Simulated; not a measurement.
## CuNiAu: the effect of functional

The system is CuNiAu.

```xyz
3
Lattice="2.7458 0.0000 0.0000 -1.3729 2.3780 0.0000 0.0000 0.0000 6.3410" Properties=species:S:1:pos:R:3 pbc="T T T"
Au    0.0000    1.5853    6.3274
Cu    0.0000    0.0000    2.2252
Ni    1.3729    0.7927    4.1294
```

The cell comes from a database or a generator and needn't be the stable form of this composition.

Alike in all runs:

* Program: an electronic-structure code
* Task: band structure
* Potentials or basis: all-electron LAPW, scalar-relativistic
* Cutoff: 292 eV (chosen from the basis error)
* Basis error allowed: 0.002 eV/atom
* k mesh: 11 × 11 × 4
* Occupations: fermi-dirac, width 0.05 eV
* Spin: collinear spin, ferromagnetic start
* Starting moments: [0.0, 0.6, 1.0] μB

```tsv
functional	pressure (GPa)	largest force (eV/Å)
PBEsol	-7.2	0.04
LDA	?	?
r2SCAN	-2.9	0.05
PBE	1.1	0.03
```

**Question.** What does the run with functional LDA give?

**Answer.** Pressure -12.6 GPa; largest force 0.05 eV/Å.

Caveats: the starting moments weren't kept (some runs).

Wall times with 3 atoms in the input: LDA band structure, 20 s; PBEsol band structure, 21 s; PBE band structure, 21 s; r2SCAN band structure, 36 s. They ran on 4 threads of AMD EPYC 9R45 (Zen 5). Each time covers all that its run computed. The hosts were shared, and the program was a development build.
